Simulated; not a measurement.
**Is this Cd2HgSe3 stable against decomposition?**

Theory: DFT PBE, scalar-relativistic, plane waves, PAW. Settings: cutoff 420 eV, Γ-centred meshes spaced at most about 0.3 Å⁻¹, and about 0.25 Å⁻¹ or finer for metals (2π included), Gaussian smearing. No spin polarisation.

The zero of energy is the elements' standard structures at the same level; no fitted shifts are applied. The references include crystalline Hg.

These are static total energies at zero pressure. These runs have no spin–orbit coupling, which can matter for Hg. The reference form of Se is held partly by dispersion forces, which this level lacks.

The competitors are the elements and 9 reference phases of this chemical system (from databases or known types, among them Cd2Hg, Cd3Hg, CdHg, CdHg2, CdHg3, CdHgSe2, CdSe, CdSe2), relaxed at the same level; other known phases may be missing.


```
Cd Hg Se
1.0
     3.80657   -2.14400    0.00000
     3.80657    2.14400    0.00000
    -1.00780    0.00000    9.99830
Cd Hg Se
2 1 3
Cartesian
  1.2299 -0.8702 3.3582
  5.3754 -0.8702 6.6401
  3.8066 -0.7993 0.0000
  1.0225 -0.9051 8.2121
  3.3027 0.0618 4.9991
  5.5828 -0.9051 1.7862
```

The lowest competing mixture at this composition:

| phase | space group | source | share of atoms | ΔE_f (eV/atom) |
| --- | --- | --- | --- | --- |
| CdSe | F-43m (No. 216) | Materials Project | 0.6667 | -0.633 |
| HgSe | F-43m (No. 216) | COD | 0.3333 | -0.219 |

Task: What are the hull's energy here, the candidate's formation energy and its margin?

Result: The hull lies at -0.495 eV/atom, the weighted sum of the last column. The candidate has -0.420 eV/atom, which is 75 meV/atom above it. The candidate matches no cell in the subsets of the Crystallography Open Database and the Materials Project at hand. It is metastable at best. Checks: phonons real on a 2×2×1 q mesh, imaginary between its points (to 17i cm⁻¹, which can come from the interpolation).
